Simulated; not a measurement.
# ZnSe₂: enthalpy under pressure, worked through

These are results of DFT PBE, scalar-relativistic, plane waves, PAW, not measurements. Settings: 420 eV cutoff, 4×4×4 k-mesh, Gaussian smearing of 0.02 eV, no spin polarisation.

Reference structure (relaxed):

```
Zn Se
1.0
     6.36406    0.00000    0.00000
     0.00000    6.36406    0.00000
     0.00000    0.00000    6.36406
Zn Se
4 8
Direct
  0.50000 0.50000 0.00000
  0.50000 0.00000 0.50000
  0.00000 0.50000 0.50000
  0.00000 0.00000 0.00000
  0.10862 0.89138 0.39138
  0.89138 0.39138 0.10862
  0.39138 0.10862 0.89138
  0.60862 0.60862 0.60862
  0.89138 0.10862 0.60862
  0.10862 0.60862 0.89138
  0.60862 0.89138 0.10862
  0.39138 0.39138 0.39138
```

Cell and atoms were relaxed at each target pressure within the start's symmetry (Pa-3), at zero temperature; other phases can be more stable under pressure. H = E + PV with P the target; E is the free energy at the smearing used, whose derivative the pressure is, per atom and counted from zero pressure. The mesh named is that at zero pressure; some other pressures ran on another.

| P (GPa) | V (Å³/atom) | E − E0 (meV) | H − H0 (meV) |
| --- | --- | --- | --- |
| 0 | 21.479 | 0.0 | 0.0 |
| 2 | 20.800 | 4.1 | 263.7 |
| 5 | 19.962 | 22.1 | 645.1 |
| 10 | 18.892 | 71.7 | 1250.8 |
| 20 | 17.404 | 207.7 | 2380.2 |

Q: Thermodynamics gives dH/dP = V along a relaxed path. Integrate V over P by the trapezoid rule and compare with the computed enthalpies.

A: With 1 eV/Å³ = 160.22 GPa, each step adds the mean volume times ΔP / 160.22:
```tsv
P (GPa)	∫V dP (meV)	H − H0 (meV)	difference (meV)
2	263.9	263.7	0.2
5	645.5	645.1	0.4
10	1251.8	1250.8	0.9
20	2384.5	2380.2	4.3
```

V(P) curves upward, so the trapezoid rule runs high; integrating a smooth curve through the same points puts that excess at about 4.4 meV at 20 GPa, against the 4.3 meV found.

Q: At 20 GPa, how much of the enthalpy change is stored energy and how much is the PV term?

A: E rises by 208 meV/atom and PV is 20 × 17.404 / 160.22 = 2172 meV/atom, so PV makes 91 % of ΔH. So between rival structures at high pressure a small difference in volume can outweigh the difference in energy: 1 % of this volume is worth 21.7 meV/atom at this pressure.

Q: What bulk modulus do the lowest pressures give?

A: From the pressures that the runs reached, -2.01 GPa (22.324 Å³) and 1.99 GPa (20.800 Å³), B = −ΔP/Δln V = 4.00 / 0.0707 = 57 GPa, a mean over that range.

Q: The gap is 0.670 eV at -2.01 GPa and 0.742 eV at 1.99 GPa. What pressure coefficient and volume deformation potential follow?

A: dE_g/dP = 18.2 meV/GPa, and a_V = dE_g/d ln V = −B dE_g/dP = -1.03 eV. If the edges move to other points of the zone within the range, this is a mean of two slopes. Gaps are Kohn–Sham gaps over the whole zone.

Time and hardware: 12 of the runs behind this (inputs of 12 atoms) took 48 s to 2.5 min of wall time each (median 1.9 min), on 2 threads of AMD EPYC (Zen 3) or Arm Neoverse V1. Of these: PBE cell relaxation, 48 s. Launch command: `dft run input.yaml --threads 2 --pin off --max-ram 5120MiB --backend cpu --events-out ev --progress --plain --runs-dir out`. The hosts were shared, and the program was a development build.
